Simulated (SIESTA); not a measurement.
Crystal: CuNiPd.

```xyz
3
Lattice="2.6592 0.0000 0.0000 -1.3296 2.3029 0.0000 0.0000 0.0000 6.3528" Properties=species:S:1:pos:R:3 pbc="T T T"
Pd    0.0000    1.5353    4.2246
Cu    0.0000    0.0000    0.0809
Ni    1.3296    0.7676    2.0473
```

The cell comes from a database or a generator and needn't be the stable form of this composition.

```yaml
Program: SIESTA 5.4.2
Task: single point
Functional: PBEsol
Potentials_or_basis: PseudoDojo 0.4 standard (PBEsol files)
Basis: DZP (energy shift 0.003 Ry; two zetas on semicore shells)
Grid_cutoff: 800 Ry
Energy_shift: 0.003 Ry
k_mesh: 11 × 11 × 4
Occupations: fermi-dirac, width 0.05 eV
Spin: collinear spin, ferromagnetic start
Starting_moments: "[0.0, 0.6, 1.0] μB"
```

On this cell: pressure -9.7 GPa; largest force 0.222 eV/Å; net moment 0.68 μB per cell; site moments Pd +0.08; Cu -0.01; Ni +0.60 μB; band gap on the k mesh none (metal or under the smearing width).

The same run follows on a disturbed copy (atoms moved at random, drawn with an rms of 0.05 Å):

```
Pd Cu Ni
1.0
     2.65919    0.00000    0.00000
    -1.32959    2.30292    0.00000
     0.00000    0.00000    6.35282
Pd Cu Ni
1 1 1
Direct
  0.34190 0.68149 0.66521
  0.99116 0.99459 0.00871
  0.67313 0.32907 0.31461
```

Q: What changes?

A: The energy (extrapolated to zero smearing) moves by +5.9 meV/atom; pressure -9.5 GPa; largest force 0.553 eV/Å; net moment 0.66 μB per cell; site moments Pd +0.07; Cu -0.00; Ni +0.59 μB; band gap on the k mesh none (metal or under the smearing width).

Forces on the atoms (eV/Å):
```
Pd  -0.013 -0.070 -0.370
Cu   0.077  0.044 -0.179
Ni  -0.068  0.027  0.548
```

Stress tensor (GPa, compression positive):
```
-9.39 -0.12 -0.26
-0.12 -9.46  0.06
-0.26  0.06 -9.76
```

Caveats: short orbitals over semicore shells can move pressures by several GPa; the basis of atomic orbitals isn't converged, which shifts pressures, moduli and gaps.

Run times: of two timed runs behind this (PBEsol single point; inputs of 3 atoms), the shorter took 3.7 min of wall time and the longer 4 min, on one thread of Intel Xeon Platinum 8488C (Sapphire Rapids). Launch command of the longer: `siesta < CuNiPd.fdf > CuNiPd.out 2>&1`. The hosts were shared with other jobs, which can slow a run.
